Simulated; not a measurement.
# SnO2: the cost of one run

Computed with an electronic-structure code (DFT PBE, scalar-relativistic, plane waves, PAW, unless a step's input says otherwise).

3 further runs of the same task are left out: 3 set aside as unsound or not needed.

### Step 1. The structure to begin with

It takes space group P4_2/mnm (No. 136, tetragonal). Conventional cell: a = 4.828 Å, b = 4.828 Å, c = 3.238 Å, α = 90.00°, β = 90.00°, γ = 90.00°. Sn (site symmetry mmm) is surrounded by 6 O at 2.09 Å. Around O (site symmetry m2m) lie 3 Sn at 2.09 Å.

Structure file:

```
CELL_PARAMETERS angstrom
4.82770 0.00000 0.00000
0.00000 4.82770 0.00000
0.00000 0.00000 3.23799
ATOMIC_POSITIONS crystal
Sn 0.00000 0.00000 0.00000
Sn 0.50000 0.50000 0.50000
O 0.30661 0.30661 0.00000
O 0.19339 0.80661 0.50000
O 0.69339 0.69339 0.00000
O 0.80661 0.19339 0.50000
```

This cell was relaxed beforehand with the same method: volume 12.58 Å³/atom, gap on the mesh 0.68 eV.

### Step 2. The reference cell

Reference values: F = -14317.9692 eV; pressure 0.00 GPa; largest force 0.004 eV/Å; gap on the mesh 0.68 eV. It was computed beforehand with the settings of the runs below.

### Step 3. Breaking the symmetry

All atoms moved at random, sigma 0.05 Å a component. Displacements in the unstrained cell, with the mean shift removed:

| atom | ux (Å) | uy (Å) | uz (Å) |
| --- | --- | --- | --- |
| Sn1 | 0.051 | 0.066 | 0.099 |
| Sn2 | -0.020 | 0.042 | -0.020 |
| O3 | -0.006 | -0.023 | -0.019 |
| O4 | -0.010 | -0.004 | 0.039 |
| O5 | -0.035 | -0.046 | -0.003 |
| O6 | 0.021 | -0.036 | -0.096 |

### Step 4. The disturbed cell, one point

input.yaml

```yaml
crystal:
  lattice:
    - [4.8277049961, 0.0, 0.0]
    - [0.0, 4.8277049961, 0.0]
    - [0.0, 0.0, 3.2379909406]
  atoms:
    - { symbol: Sn, position: [0.0106219438, 0.0137651276, 0.0306066156] }
    - { symbol: Sn, position: [0.4957809142, 0.5087671439, 0.4938598035] }
    - { symbol: O, position: [0.3052741719, 0.3017792507, -0.0058564316] }
    - { symbol: O, position: [0.1912349924, 0.8058582964, 0.5120327235] }
    - { symbol: O, position: [0.6861442487, 0.683793532, -0.0010072432] }
    - { symbol: O, position: [0.8109437288, 0.1860366494, 0.4703645321] }
basis:
  ecutwfc: 420
kpoints:
  mp_grid: { grid: [6, 6, 8] }
hamiltonian:
  xc: pbe
scf:
  occupations: { method: gaussian, width: 0.05 }
output:
  forces: true
  stress: true
  eigenvalues: true
```

On the command line:

```sh
$ dft run input.yaml --threads 2 --pin off --max-ram 5120MiB --backend cpu --events-out ev --progress --plain --runs-dir out
```

**Question.** How long does this run take on 2 threads of AMD EPYC, shared host, and how much memory does it need?

About 53 s, with a peak of 0.57 GiB.
